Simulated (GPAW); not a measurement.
# WC (Qusongite) (P-6m2) in GPAW: a series of runs

One crystal, WC (Qusongite), is run at these levels: PBEsol; tasks: relaxation of cell and atoms.

All numbers are computed with GPAW 26.7.0; they aren't measurements. Logs are shortened: lines on timing, memory, paths and dates and some standing lists are left out, and cuts for length are marked. The log counts tension as positive stress, the text compression.

### 1 The crystal as given

The structure is hexagonal, space group P-6m2 (No. 187). Conventional cell: a = 2.907 Å, b = 2.907 Å, c = 2.837 Å, α = 90.00°, β = 90.00°, γ = 120.00°. Around W (site symmetry -6m2) lie 6 C at 2.20 Å. Around C (site symmetry -6m2) lie 6 W at 2.20 Å.

### 2 Relaxation of cell and atoms, PBEsol, target pressure 10 GPa, at which the enthalpy is minimised

Input file run.py:

```python
from ase import Atoms
from ase.filters import FrechetCellFilter
from ase.io import write
from ase.optimize import BFGS
from ase.units import GPa
from gpaw import GPAW, PW, setup_paths

setup_paths.insert(0, '.')

atoms = Atoms(['W', 'C'],
              cell=[[2.9065, 0.0, 0.0],
                    [-1.45325, 2.5171028361, 0.0],
                    [0.0, 0.0, 2.8366]],
              scaled_positions=[[0.0, 0.0, 0.0],
                                [0.6666666667, 0.3333333333, 0.5]],
              pbc=True)

calc = GPAW(mode=PW(800),
            xc='PBEsol',
            kpts={'size': (8, 8, 7), 'gamma': True},
            occupations={'name': 'fermi-dirac', 'width': 0.05},
            nbands=19,
            convergence={'density': 1e-05, 'forces': 0.0001},
            maxiter=150,
            txt='gpaw.txt')
atoms.calc = calc
opt = BFGS(FrechetCellFilter(atoms, scalar_pressure=10 * GPa), trajectory='relax.traj', logfile='-')
done = opt.run(fmax=0.02, steps=60)
calc.write('gs.gpw')
write('result.traj', atoms)
print('Converged:', done)
print('Cell:', atoms.cell.cellpar().round(4))
print('Volume:', round(atoms.get_volume(), 4))
print(atoms.get_scaled_positions().round(5))
```

Potentials or basis: PAW data sets generated in the run's folder for this functional, pw.

Run with:

```bash
gpaw-setup -f PBEsol C W
OMP_NUM_THREADS=1 python run.py
```

gpaw.txt:

```text
__  _  _
 | _ |_)|_||  |
 |__||  | ||/\| - 26.7.0

Input parameters:
  mode=PW(ecut=800.0),
  convergence={'density': 1e-05, 'forces': 0.0001},
  kpts=MonkhorstPack(size=(8, 8, 7), gamma=True),
  maxiter=150,
  nbands=19,
  occupations=Occupations(name='fermi-dirac', width=0.05),
  xc=XC(name='PBEsol')

Diagonalizing LCAO Hamiltonian
Converting LCAO to pw mode

           C

       W

Atoms  # Å, Bohr magnetons
|   | symbol |        x |        y |        z |    initial magnetic moments |
|---|--------|----------|----------|----------|-----------------------------|
| 0 |      W | 0.000000 | 0.000000 | 0.000000 | ( 0.0000,  0.0000,  0.0000) |
| 1 |      C | 1.453250 | 0.839034 | 1.418300 | ( 0.0000,  0.0000,  0.0000) |

Unit cell  # Å
| periodic |         x |        y |        z |  lengths |     angles |
|----------|-----------|----------|----------|----------|------------|
|      yes |  2.906500 | 0.000000 | 0.000000 | 2.906500 |  90.000000 |
|      yes | -1.453250 | 2.517103 | 0.000000 | 2.906500 |  90.000000 |
|      yes |  0.000000 | 0.000000 | 2.836600 | 2.836600 | 120.000000 |

Number of symmetries: 12
Symmetry operations  # r_c * U_cc + t_c -> r_c
|    | kind |            matrix            |
|----|------|------------------------------|
|  0 |  σ   |  1, 1, 0,  0,-1, 0,  0, 0, 1 |
|  1 |  C2  |  1, 1, 0,  0,-1, 0,  0, 0,-1 |
|  2 |  E   |  1, 0, 0,  0, 1, 0,  0, 0, 1 |
|  3 |  σ   |  1, 0, 0,  0, 1, 0,  0, 0,-1 |
|  4 |  C3  |  0, 1, 0, -1,-1, 0,  0, 0, 1 |
|  5 |  S3  |  0, 1, 0, -1,-1, 0,  0, 0,-1 |
|  6 |  σ   |  0,-1, 0, -1, 0, 0,  0, 0, 1 |
|  7 |  C2  |  0,-1, 0, -1, 0, 0,  0, 0,-1 |
|  8 |  σ   | -1, 0, 0,  1, 1, 0,  0, 0, 1 |
[... 137 lines left out ...]
SCF iterations
|iter     | |      energy | eigst |  dens |force |
|---------|-|-------------|-------|-------|------|
|iter:   1| |  -24.023078 | -0.12 |       |      |
|iter:   2| |  -23.568090 | -2.68 | -0.94 |      |
|iter:   3| |  -22.552207 | -1.72 | -1.00 |      |
|iter:   4| |  -22.556261 | -3.61 | -1.71 |      |
|iter:   5| |  -22.561128c| -3.72 | -1.95 |      |
|iter:   6| |  -22.561103c| -5.61 | -3.05 |      |
|iter:   7| |  -22.561109c| -6.92 | -3.63 |      |
|iter:   8| |  -22.561109c| -8.48c| -4.33 |      |
|iter:   9| |  -22.561109c| -8.44c| -5.00 |      |
|iter:  10| |  -22.561109c| -9.45c| -5.94c|      |
|iter:  11| |  -22.561109c|-10.41c| -6.71c|-16.18c|

Converged in 11 steps
Energy contributions relative to reference atoms: (reference = -439665.733139)

Energy contributions:
  Kinetic:          14.338349
  Coulomb:         -16.227664
  Zero:              0.018836
  External:          0.000000
  Xc:              -20.689719
  Entropy:          -0.001821
  Spinorbit:         0.000000
  ----------------------------
  Free energy:     -22.562020
  Extrapolated:    -22.561109
[... 27 lines left out ...]
No gap
No difference between direct/indirect transitions

Stress tensor  # eV/Ang^3
|        x |        y |        z |
|----------|----------|----------|
| 0.021788 | 0.000000 | 0.000000 |
| 0.000000 | 0.021788 | 0.000000 |
| 0.000000 | 0.000000 | 0.032732 |

Forces  # eV/Ang
|        x |       y |       z |
|----------|---------|---------|
|  0.00000 | 0.00000 | 0.00000 |  # W    0
| -0.00000 | 0.00000 | 0.00000 |  # C    1

Interpolating wave functions to new cell

           C

       W

Atoms  # Å, Bohr magnetons
|   | symbol |        x |        y |        z |    initial magnetic moments |
|---|--------|----------|----------|----------|-----------------------------|
| 0 |      W | 0.000000 | 0.000000 | 0.000000 | ( 0.0000,  0.0000,  0.0000) |
| 1 |      C | 1.444209 | 0.833814 | 1.408333 | ( 0.0000,  0.0000,  0.0000) |

Unit cell  # Å
| periodic |         x |         y |        z |  lengths |     angles |
|----------|-----------|-----------|----------|----------|------------|
|      yes |  2.888418 | -0.000000 | 0.000000 | 2.888418 |  90.000000 |
|      yes | -1.444209 |  2.501443 | 0.000000 | 2.888418 |  90.000000 |
|      yes |  0.000000 |  0.000000 | 2.816667 | 2.816667 | 120.000000 |

Number of symmetries: 12
Symmetry operations  # r_c * U_cc + t_c -> r_c
|    | kind |            matrix            |
|----|------|------------------------------|
|  0 |  σ   |  1, 1, 0,  0,-1, 0,  0, 0, 1 |
|  1 |  C2  |  1, 1, 0,  0,-1, 0,  0, 0,-1 |
|  2 |  E   |  1, 0, 0,  0, 1, 0,  0, 0, 1 |
|  3 |  σ   |  1, 0, 0,  0, 1, 0,  0, 0,-1 |
|  4 |  C3  |  0, 1, 0, -1,-1, 0,  0, 0, 1 |
|  5 |  S3  |  0, 1, 0, -1,-1, 0,  0, 0,-1 |
|  6 |  σ   |  0,-1, 0, -1, 0, 0,  0, 0, 1 |
|  7 |  C2  |  0,-1, 0, -1, 0, 0,  0, 0,-1 |
|  8 |  σ   | -1, 0, 0,  1, 1, 0,  0, 0, 1 |
[... 194 lines left out ...]
Stress tensor  # eV/Ang^3
|         x |         y |         z |
|-----------|-----------|-----------|
| -0.024633 | -0.000000 |  0.000000 |
| -0.000000 | -0.024633 |  0.000000 |
|  0.000000 |  0.000000 | -0.025519 |

Forces  # eV/Ang
|       x |       y |       z |
|---------|---------|---------|
| 0.00000 | 0.00000 | 0.00000 |  # W    0
| 0.00000 | 0.00000 | 0.00000 |  # C    1

Interpolating wave functions to new cell

           C

       W

Atoms  # Å, Bohr magnetons
|   | symbol |        x |         y |        z |    initial magnetic moments |
|---|--------|----------|-----------|----------|-----------------------------|
| 0 |      W | 0.000000 | -0.000000 | 0.000000 | ( 0.0000,  0.0000,  0.0000) |
| 1 |      C | 1.437403 |  0.829885 | 1.401848 | ( 0.0000,  0.0000,  0.0000) |

Unit cell  # Å
| periodic |         x |         y |        z |  lengths |     angles |
|----------|-----------|-----------|----------|----------|------------|
|      yes |  2.874806 |  0.000000 | 0.000000 | 2.874806 |  90.000000 |
|      yes | -1.437403 |  2.489655 | 0.000000 | 2.874806 |  90.000000 |
|      yes | -0.000000 | -0.000000 | 2.803697 | 2.803697 | 120.000000 |

Number of symmetries: 12
Symmetry operations  # r_c * U_cc + t_c -> r_c
|    | kind |            matrix            |
|----|------|------------------------------|
|  0 |  σ   |  1, 1, 0,  0,-1, 0,  0, 0, 1 |
|  1 |  C2  |  1, 1, 0,  0,-1, 0,  0, 0,-1 |
|  2 |  E   |  1, 0, 0,  0, 1, 0,  0, 0, 1 |
|  3 |  σ   |  1, 0, 0,  0, 1, 0,  0, 0,-1 |
|  4 |  C3  |  0, 1, 0, -1,-1, 0,  0, 0, 1 |
|  5 |  S3  |  0, 1, 0, -1,-1, 0,  0, 0,-1 |
|  6 |  σ   |  0,-1, 0, -1, 0, 0,  0, 0, 1 |
|  7 |  C2  |  0,-1, 0, -1, 0, 0,  0, 0,-1 |
|  8 |  σ   | -1, 0, 0,  1, 1, 0,  0, 0, 1 |
[... 194 lines left out ...]
Stress tensor  # eV/Ang^3
|         x |         y |         z |
|-----------|-----------|-----------|
| -0.061467 |  0.000000 |  0.000000 |
|  0.000000 | -0.061467 |  0.000000 |
|  0.000000 |  0.000000 | -0.067986 |

Forces  # eV/Ang
|       x |        y |       z |
|---------|----------|---------|
| 0.00000 | -0.00000 | 0.00000 |  # W    0
| 0.00000 | -0.00000 | 0.00000 |  # C    1

Interpolating wave functions to new cell

           C

       W

Atoms  # Å, Bohr magnetons
|   | symbol |        x |         y |        z |    initial magnetic moments |
|---|--------|----------|-----------|----------|-----------------------------|
| 0 |      W | 0.000000 | -0.000000 | 0.000000 | ( 0.0000,  0.0000,  0.0000) |
| 1 |      C | 1.437371 |  0.829867 | 1.402449 | ( 0.0000,  0.0000,  0.0000) |

Unit cell  # Å
| periodic |         x |        y |         z |  lengths |     angles |
|----------|-----------|----------|-----------|----------|------------|
|      yes |  2.874742 | 0.000000 | -0.000000 | 2.874742 |  90.000000 |
|      yes | -1.437371 | 2.489600 |  0.000000 | 2.874742 |  90.000000 |
|      yes | -0.000000 | 0.000000 |  2.804898 | 2.804898 | 120.000000 |

Number of symmetries: 12
Symmetry operations  # r_c * U_cc + t_c -> r_c
|    | kind |            matrix            |
|----|------|------------------------------|
|  0 |  σ   |  1, 1, 0,  0,-1, 0,  0, 0, 1 |
|  1 |  C2  |  1, 1, 0,  0,-1, 0,  0, 0,-1 |
|  2 |  E   |  1, 0, 0,  0, 1, 0,  0, 0, 1 |
|  3 |  σ   |  1, 0, 0,  0, 1, 0,  0, 0,-1 |
|  4 |  C3  |  0, 1, 0, -1,-1, 0,  0, 0, 1 |
|  5 |  S3  |  0, 1, 0, -1,-1, 0,  0, 0,-1 |
|  6 |  σ   |  0,-1, 0, -1, 0, 0,  0, 0, 1 |
|  7 |  C2  |  0,-1, 0, -1, 0, 0,  0, 0,-1 |
|  8 |  σ   | -1, 0, 0,  1, 1, 0,  0, 0, 1 |
[... 137 lines left out ...]
SCF iterations
|iter     | |      energy | eigst |  dens |force |
|---------|-|-------------|-------|-------|------|
|iter:   1| |  -22.548475 | -4.13 |       |      |
|iter:   2| |  -22.548474 | -7.42c| -3.63 |      |
|iter:   3| |  -22.548471c| -6.78 | -3.67 |      |
|iter:   4| |  -22.548472c| -7.87c| -4.31 |      |
|iter:   5| |  -22.548472c| -8.26c| -4.94 |      |
|iter:   6| |  -22.548472c| -8.70c| -5.36c|      |
|iter:   7| |  -22.548472c| -9.88c| -6.10c|-16.23c|
[... 45 lines left out ...]
Stress tensor  # eV/Ang^3
|         x |         y |         z |
|-----------|-----------|-----------|
| -0.061037 |  0.000000 |  0.000000 |
|  0.000000 | -0.061037 |  0.000000 |
|  0.000000 |  0.000000 | -0.065192 |

Forces  # eV/Ang
|       x |        y |       z |
|---------|----------|---------|
| 0.00000 |  0.00000 | 0.00000 |  # W    0
| 0.00000 | -0.00000 | 0.00000 |  # C    1

Interpolating wave functions to new cell

           C

       W

Atoms  # Å, Bohr magnetons
|   | symbol |        x |         y |        z |    initial magnetic moments |
|---|--------|----------|-----------|----------|-----------------------------|
| 0 |      W | 0.000000 | -0.000000 | 0.000000 | ( 0.0000,  0.0000,  0.0000) |
| 1 |      C | 1.437034 |  0.829672 | 1.403178 | ( 0.0000,  0.0000,  0.0000) |

Unit cell  # Å
| periodic |         x |         y |         z |  lengths |     angles |
|----------|-----------|-----------|-----------|----------|------------|
|      yes |  2.874068 | -0.000000 | -0.000000 | 2.874068 |  90.000000 |
|      yes | -1.437034 |  2.489016 | -0.000000 | 2.874068 |  90.000000 |
|      yes | -0.000000 | -0.000000 |  2.806357 | 2.806357 | 120.000000 |

Number of symmetries: 12
Symmetry operations  # r_c * U_cc + t_c -> r_c
|    | kind |            matrix            |
|----|------|------------------------------|
|  0 |  σ   |  1, 1, 0,  0,-1, 0,  0, 0, 1 |
|  1 |  C2  |  1, 1, 0,  0,-1, 0,  0, 0,-1 |
|  2 |  E   |  1, 0, 0,  0, 1, 0,  0, 0, 1 |
|  3 |  σ   |  1, 0, 0,  0, 1, 0,  0, 0,-1 |
|  4 |  C3  |  0, 1, 0, -1,-1, 0,  0, 0, 1 |
|  5 |  S3  |  0, 1, 0, -1,-1, 0,  0, 0,-1 |
|  6 |  σ   |  0,-1, 0, -1, 0, 0,  0, 0, 1 |
|  7 |  C2  |  0,-1, 0, -1, 0, 0,  0, 0,-1 |
|  8 |  σ   | -1, 0, 0,  1, 1, 0,  0, 0, 1 |
[... 192 lines left out ...]
Stress tensor  # eV/Ang^3
|         x |         y |         z |
|-----------|-----------|-----------|
| -0.061906 |  0.000000 |  0.000000 |
|  0.000000 | -0.061906 |  0.000000 |
|  0.000000 |  0.000000 | -0.062360 |

Forces  # eV/Ang
|       x |       y |       z |
|---------|---------|---------|
| 0.00000 | 0.00000 | 0.00000 |  # W    0
| 0.00000 | 0.00000 | 0.00000 |  # C    1

# Writing to gs.gpw (mode='')
```

Run time: 42 s. Hardware: 1 thread of Arm Neoverse V2, shared host; peak memory 0.23 GiB.

Results:

| Quantity | Value |
| --- | --- |
| Free energy | -22.5494 eV |
| Relaxed volume | 10.04 Å³/atom |
| Relaxed cell | a = 2.874 Å, b = 2.874 Å, c = 2.806 Å, α = 90.00°, β = 90.00°, γ = 120.00° |
| Space group after relaxing (to 0.05 Å) | P-6m2 (No. 187) |
| Energy change on relaxing (the enthalpy is what falls) | +6.3 meV/atom |
| Ionic steps | 5 |
| Pressure after relaxing | 9.9 GPa |
| Band gap on the k mesh | none (metal or under the smearing width) |

The path:
```tsv
step	energy change (eV)	largest force (eV/Å)	pressure (GPa)	volume (Å³)
1	0.0000	0.0000	-4.08	20.75
2	0.0003	0.0000	3.99	20.35
3	0.0132	0.0000	10.20	20.07
4	0.0126	0.0000	10.00	20.07
5	0.0125	0.0000	9.94	20.08
```

Final structure:
```cif
data_structure
_symmetry_space_group_name_H-M 'P 1'
_symmetry_Int_Tables_number 1
_cell_length_a 2.8741
_cell_length_b 2.8741
_cell_length_c 2.8064
_cell_angle_alpha 90.000
_cell_angle_beta 90.000
_cell_angle_gamma 120.000
_cell_volume 20.08
loop_
_atom_site_label
_atom_site_type_symbol
_atom_site_fract_x
_atom_site_fract_y
_atom_site_fract_z
_atom_site_occupancy
W1 W 0.00000 0.00000 0.00000 1
C1 C 0.66667 0.33333 0.50000 1
```

Caveat: the real-space grid changes only in steps as the cell moves.

### 3 Relaxation of cell and atoms, PBEsol, target pressure 20 GPa, at which the enthalpy is minimised

Edit run.py of step 2 so:

```diff
@@ -26,3 +26,3 @@
 atoms.calc = calc
-opt = BFGS(FrechetCellFilter(atoms, scalar_pressure=10 * GPa), trajectory='relax.traj', logfile='-')
+opt = BFGS(FrechetCellFilter(atoms, scalar_pressure=20 * GPa), trajectory='relax.traj', logfile='-')
 done = opt.run(fmax=0.02, steps=60)
```

Potentials or basis: PAW data sets generated in the run's folder for this functional, pw.

Run with:

```bash
gpaw-setup -f PBEsol C W
OMP_NUM_THREADS=1 python run.py
```

gpaw.txt:

```text
__  _  _
 | _ |_)|_||  |
 |__||  | ||/\| - 26.7.0

Input parameters:
  mode=PW(ecut=800.0),
  convergence={'density': 1e-05, 'forces': 0.0001},
  kpts=MonkhorstPack(size=(8, 8, 7), gamma=True),
  maxiter=150,
  nbands=19,
  occupations=Occupations(name='fermi-dirac', width=0.05),
  xc=XC(name='PBEsol')

Diagonalizing LCAO Hamiltonian
Converting LCAO to pw mode

           C

       W

Atoms  # Å, Bohr magnetons
|   | symbol |        x |        y |        z |    initial magnetic moments |
|---|--------|----------|----------|----------|-----------------------------|
| 0 |      W | 0.000000 | 0.000000 | 0.000000 | ( 0.0000,  0.0000,  0.0000) |
| 1 |      C | 1.453250 | 0.839034 | 1.418300 | ( 0.0000,  0.0000,  0.0000) |

[... 947 lines left out ...]

           C

       W

Atoms  # Å, Bohr magnetons
|   | symbol |         x |         y |        z |    initial magnetic moments |
|---|--------|-----------|-----------|----------|-----------------------------|
| 0 |      W | -0.000000 | -0.000000 | 0.000000 | ( 0.0000,  0.0000,  0.0000) |
| 1 |      C |  1.426182 |  0.823407 | 1.394872 | ( 0.0000,  0.0000,  0.0000) |

Unit cell  # Å
| periodic |         x |         y |         z |  lengths |     angles |
|----------|-----------|-----------|-----------|----------|------------|
|      yes |  2.852365 |  0.000000 |  0.000000 | 2.852365 |  90.000000 |
|      yes | -1.426182 |  2.470220 | -0.000000 | 2.852365 |  90.000000 |
|      yes |  0.000000 | -0.000000 |  2.789743 | 2.789743 | 120.000000 |

Number of symmetries: 12
Symmetry operations  # r_c * U_cc + t_c -> r_c
|    | kind |            matrix            |
|----|------|------------------------------|
|  0 |  σ   |  1, 1, 0,  0,-1, 0,  0, 0, 1 |
|  1 |  C2  |  1, 1, 0,  0,-1, 0,  0, 0,-1 |
|  2 |  E   |  1, 0, 0,  0, 1, 0,  0, 0, 1 |
|  3 |  σ   |  1, 0, 0,  0, 1, 0,  0, 0,-1 |
|  4 |  C3  |  0, 1, 0, -1,-1, 0,  0, 0, 1 |
|  5 |  S3  |  0, 1, 0, -1,-1, 0,  0, 0,-1 |
|  6 |  σ   |  0,-1, 0, -1, 0, 0,  0, 0, 1 |
|  7 |  C2  |  0,-1, 0, -1, 0, 0,  0, 0,-1 |
|  8 |  σ   | -1, 0, 0,  1, 1, 0,  0, 0, 1 |
[... 193 lines left out ...]
Stress tensor  # eV/Ang^3
|         x |         y |         z |
|-----------|-----------|-----------|
| -0.123428 |  0.000000 |  0.000000 |
|  0.000000 | -0.123428 | -0.000000 |
|  0.000000 | -0.000000 | -0.124995 |

Forces  # eV/Ang
|        x |        y |       z |
|----------|----------|---------|
|  0.00000 | -0.00000 | 0.00000 |  # W    0
| -0.00000 |  0.00000 | 0.00000 |  # C    1

# Writing to gs.gpw (mode='')
```

stdout:

```text
Step          Energy          fmax
BFGS:    0      -19.971487        1.634903
BFGS:    1      -20.043619        0.642297
BFGS:    2      -20.056066        0.119636
BFGS:    3      -20.056240        0.054999
BFGS:    4      -20.056329        0.013781
Converged: True
Cell: [  2.8524   2.8524   2.7897  90.      90.     120.    ]
Volume: 19.6564
[[0.      0.      0.     ]
 [0.66667 0.33333 0.5    ]]
```

It took 46 s on 1 thread of Arm Neoverse V2, shared host; peak memory 0.21 GiB.

What came out:

* Free energy: -22.5100 eV
* Relaxed volume: 9.83 Å³/atom
* Relaxed cell: a = 2.852 Å, b = 2.852 Å, c = 2.790 Å, α = 90.00°, β = 90.00°, γ = 120.00°
* Space group after relaxing (to 0.05 Å): P-6m2 (No. 187)
* Energy change on relaxing (the enthalpy is what falls): +25.9 meV/atom
* Ionic steps: 5
* Pressure after relaxing: 19.9 GPa
* Band gap on the k mesh: none (metal or under the smearing width)

The path:
| step | energy change (eV) | largest force (eV/Å) | pressure (GPa) | volume (Å³) |
| --- | --- | --- | --- | --- |
| 1 | 0.0000 | 0.0000 | -4.08 | 20.75 |
| 2 | 0.0129 | 0.0000 | 10.12 | 20.07 |
| 3 | 0.0551 | 0.0000 | 20.56 | 19.63 |
| 4 | 0.0524 | 0.0000 | 20.02 | 19.65 |
| 5 | 0.0518 | 0.0000 | 19.86 | 19.66 |

Final structure:
```
W C
1.0
     2.85236    0.00000    0.00000
    -1.42618    2.47022    0.00000
     0.00000    0.00000    2.78974
W C
1 1
Cartesian
  0.0000 0.0000 0.0000
  1.4262 0.8234 1.3949
```

Levels at points of the mesh, in eV from the Fermi level:
```tsv
k point	band 5	band 6	band 7	band 8	band 9	band 10	band 11	band 12	band 13	band 14
(0.00, 0.00, 0.00)	-14.99	-4.81	-3.71	-3.71	-0.07	3.30	3.30	5.78	5.78	6.64
(0.50, 0.50, 0.00)	-11.45	-7.44	-4.05	-4.01	-0.63	2.32	4.72	5.13	7.03	9.97
```

Caveat: the real-space grid changes only in steps as the cell moves. The run has no spin-orbit coupling, so splittings on W are missing.
